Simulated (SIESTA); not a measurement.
Input of a SIESTA 5.4.2 run:

WO3.fdf

```
SystemName                      WO3
SystemLabel                     WO3
NumberOfSpecies                 2
NumberOfAtoms                   8
%block ChemicalSpeciesLabel
  1  74 W
  2   8 O
%endblock ChemicalSpeciesLabel

LatticeConstant                 1.0 Ang
%block LatticeVectors
     5.3031000000     0.0000000000     0.0000000000
     0.0000000000     5.3031000000     0.0000000000
     0.0000000000     0.0000000000     3.9348000000
%endblock LatticeVectors
AtomicCoordinatesFormat         Fractional
%block AtomicCoordinatesAndAtomicSpecies
     0.0000000000     0.5000000000     0.0664000000  1  W
     0.5000000000     0.0000000000     0.9336000000  1  W
     0.0000000000     0.5000000000     0.5060000000  2  O
     0.5000000000     0.0000000000     0.4940000000  2  O
     0.2500000000     0.2500000000     0.0000000000  2  O
     0.7500000000     0.2500000000     0.0000000000  2  O
     0.7500000000     0.7500000000     0.0000000000  2  O
     0.2500000000     0.7500000000     0.0000000000  2  O
%endblock AtomicCoordinatesAndAtomicSpecies

%block kgrid.MonkhorstPack
    5   0   0  0.0
    0   5   0  0.0
    0   0   7  0.0
%endblock kgrid.MonkhorstPack
XC.Functional                   LDA
XC.Authors                      PW92
PAO.BasisSize                   DZP
PAO.EnergyShift                 0.003 Ry
Mesh.Cutoff                     800 Ry
OccupationFunction              FD
ElectronicTemperature           0.05 eV
MaxSCFIterations                120
SCF.MustConverge                false
SCF.Mixer.Method                Pulay
SCF.Mixer.Weight                0.25
SCF.Mixer.History               8
SCF.DM.Tolerance                5.0e-05
SCF.H.Tolerance                 1.0e-03 eV
WriteForces                     true
Charge.Mulliken                 end
BandLinesScale                  ReciprocalLatticeVectors
%block BandLines
    1    0.000000   0.000000   0.000000  \Gamma
    7    0.000000   0.500000   0.000000  X
    7    0.500000   0.500000   0.000000  M
   10    0.000000   0.000000   0.000000  \Gamma
   10    0.000000   0.000000   0.500000  Z
    7    0.000000   0.500000   0.500000  R
    7    0.500000   0.500000   0.500000  A
   10    0.000000   0.000000   0.500000  Z
    1    0.000000   0.500000   0.000000  X
   10    0.000000   0.500000   0.500000  R
    1    0.500000   0.500000   0.000000  M
   10    0.500000   0.500000   0.500000  A
%endblock BandLines
%block PAO.Basis
  W 5
  n=5 0 2
    3.045 0.000
  n=6 0 2
    7.565 0.000
  n=5 1 2
    3.655 0.000
  n=6 1 1
    7.565
  n=5 2 2
    6.615 0.000
%endblock PAO.Basis
```

Potentials or basis: PseudoDojo 0.4 standard (LDA files), DZP (energy shift 0.003 Ry; two zetas on semicore shells).

Run with:

```console
$ siesta < WO3.fdf > WO3.out 2>&1
```

(1) Estimate the band gap along the path.

(2) Predict the pressure.

(3) Estimate the band gap on the k mesh.

(4) Predict the largest force.

## Answers

(1) 0.25 eV, indirect (least direct gap 0.27 eV).

(2) 5.0 GPa.

(3) 0.25 eV, indirect (least direct gap 0.27 eV).

(4) 1.587 eV/Å.

Caveat: short orbitals over semicore shells can move pressures by several GPa; spin-orbit coupling is left out, which moves the levels of the heavy elements; the cell was measured hot, at 1200 K; the basis of atomic orbitals isn't converged, which shifts pressures, moduli and gaps; forces of over 1 eV/Å show positions far from the minimum, so gaps and moduli don't describe the material at rest.

Run time: the LDA band structure behind this (8 atoms in its input) needed 84 s on one thread of Arm Neoverse V2. The host was shared with other jobs.
